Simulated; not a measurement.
# Notes on Cs2PtI6

```
I Cs Pt
1.0
     0.00000    5.62797    5.62797
     5.62797    0.00000    5.62797
     5.62797    5.62797    0.00000
I Cs Pt
6 2 1
Cartesian
  2.6485 5.6280 5.6280
  5.6280 2.6485 5.6280
  8.6074 5.6280 5.6280
  5.6280 8.6074 5.6280
  5.6280 5.6280 2.6485
  5.6280 5.6280 8.6074
  2.8140 2.8140 2.8140
  8.4420 8.4420 8.4420
  0.0000 0.0000 0.0000
```

Level: PBE, no spin polarisation; 420 eV; 4×4×4 Γ-centred mesh; gaussian occupations (width 0.0185 eV); the program, fixed geometry.

Task: Where is the largest force?

Result: The largest is on I2 (and as large on other atoms): 0.59 eV/Å, components (0.00, 0.59, 0.00). It makes 180° with the line to a nearest neighbour, Pt9 at 2.65 Å, pointing away from it.

Task: Describe some of the short contacts.

Result: I–Pt at 2.65 Å: least valence density 0.52 e/Å³ and ELF 0.44 there. Cs–I at 3.98 Å: least valence density 0.05 e/Å³ and ELF 0.04 there, a closed-shell (ionic or weak) contact. Both are smooth PAW fields, read partly inside the augmentation spheres.

Task: What does the stress say?

Result: The pressure is 2.7 GPa (compression positive), so with the atoms held at these fractions the cell would first expand.

Task: What is the band gap?

Result: The gap is 0.50 eV, indirect (the least direct gap found is 0.53 eV).

Origin: a database entry at a rescaled volume. Caveats: no spin-orbit coupling, which can shift this gap by tenths of an eV.

Run time: the run behind this (9 atoms in its input) took 86 s on one thread (processor not recorded). The program was a development build.
